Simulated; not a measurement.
The system is InTe.

```
Te In
1.0
     0.00000    3.08000    3.08000
     3.08000    0.00000    3.08000
     3.08000    3.08000    0.00000
Te In
1 1
Cartesian
  3.0800 3.0800 3.0800
  0.0000 0.0000 0.0000
```

Base run:

```yaml
Program: an electronic-structure code
Functional: PBEsol
Potentials_or_basis: all-electron LAPW, scalar-relativistic
Cutoff: 199 eV (chosen from the basis error)
Basis_error_allowed: 0.001 eV/atom
k_mesh: 8 × 8 × 8
Occupations: fermi-dirac, width 0.05 eV
Spin: no spin polarisation
```

Its results: pressure 0.2 GPa.

**Question.** The run is repeated on the same cell with these changes: functional from PBEsol to LDA. What comes out?

**Answer.** Pressure -1.3 GPa.

LDA binds more tightly than PBEsol, so the same cell stands under less pressure.

Time and hardware: of two timed runs behind this, the shorter took 7.6 s of wall time and the longer 7.7 s, on one thread of Arm Neoverse V2 or Intel Xeon Platinum 8488C (Sapphire Rapids). Shared hosts; development build.
